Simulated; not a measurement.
TiAu: the effect of functional

TiAu:

```
Au Ti
1.0
     4.61507    0.00000    0.00000
     0.00000    2.95519    0.00000
     0.00000    0.00000    4.94751
Au Ti
2 2
Direct
  0.75000 0.50000 0.67589
  0.25000 0.50000 0.32411
  0.75000 0.00000 0.17981
  0.25000 0.00000 0.82019
```

The cell is a database's computed one.

Alike in all runs:

```yaml
Program: an electronic-structure code
Task: band structure
Potentials_or_basis: all-electron LAPW, scalar-relativistic
Cutoff: 229 eV (chosen from the basis error)
Basis_error_allowed: 0.002 eV/atom
k_mesh: 6 × 9 × 6
Occupations: fermi-dirac, width 0.05 eV
Spin: no spin polarisation
```

| functional | pressure (GPa) | largest force (eV/Å) |
| --- | --- | --- |
| PBEsol | ? | ? |
| LDA | -10.3 | 0.33 |
| r2SCAN | -2.5 | 0.36 |

**Question.** What does the run with functional PBEsol give?

**Answer.** Pressure -5.9 GPa; largest force 0.33 eV/Å.

Time and hardware: 3 timed runs behind this (inputs of 4 atoms) took 63 to 72 s of wall time each, on 2 threads of Arm Neoverse V1. The hosts were shared with other jobs. The program was a development build.
